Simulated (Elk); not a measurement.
# Compton profiles of CrNi (R-3m)

```yaml
crystal:
  lattice:
    - [1.24449, 0.71851, 4.14780]
    - [-1.24449, 0.71851, 4.14780]
    - [0.00000, -1.43702, 4.14780]
  atoms:
    - { symbol: Cr, position: [0.00000, 0.00000, 0.00000] }
    - { symbol: Ni, position: [0.50000, 0.50000, 0.50000] }
```

Level of theory, where no other is named: LDA, all-electron APW+lo in Elk 11.2.3 with local patches, scalar-relativistic. k mesh 12×12×12, Fermi-Dirac smearing of 0.054 eV, RKmax 7.5. Cell and positions are as listed in the database, not relaxed. The structure is one entry of a database and needn't be the stable phase.

The momentum density of the 30 electrons in bands (cores left out) is summed up to 8 bohr⁻¹ and integrated over planes: J(p) = ∬ ρ(p) d²p⊥, in electrons a cell per bohr⁻¹, impulse approximation, no correlation correction.

Question: What are the directional profiles (Cartesian directions)?

Answer: 

```
p (bohr⁻¹)   J[x]   J[y]   J[z]
      0.00  8.674  8.471  8.409
      0.25  8.222  8.189  8.240
      0.50  7.387  7.500  7.569
      0.75  6.477  6.623  6.753
      1.00  5.772  5.662  5.776
      1.25  4.839  4.838  4.789
      1.50  3.987  3.965  3.889
      1.75  3.210  3.150  3.147
      2.00  2.464  2.568  2.511
      2.25  2.045  2.089  2.072
      2.50  1.708  1.682  1.666
      2.75  1.397  1.357  1.334
      3.00  1.105  1.059  1.041
      3.25  0.803  0.827  0.825
      3.50  0.621  0.668  0.641
      3.75  0.524  0.521  0.519
      4.00  0.442  0.416  0.410
```

Question: How many electrons have |p| along the first direction under 4 bohr⁻¹?

Answer: Twice the area under J[x] is 27.56 (the cutoff trims the planes, and the coarse grid in p adds an error of a per cent or so) of 30; the rest lies at higher momentum, in the tails that orthogonality to the cores and any tightly bound shells give, or beyond the cutoff.

Limits of these numbers: no spin polarisation, a magnetic state may lie lower; this read-out of Elk was held against a second program or published values on a few crystals only; momentum cutoff trims the tails of tight shells; anisotropy of a metal carries mesh noise.

Run time: the Elk run behind this (2 atoms in its input, one SCF iteration) needed 2.6 min of wall time on 2 threads of Arm Neoverse N1. The command was `OMP_NUM_THREADS=2 elk`. The host was shared, so the time is rough.
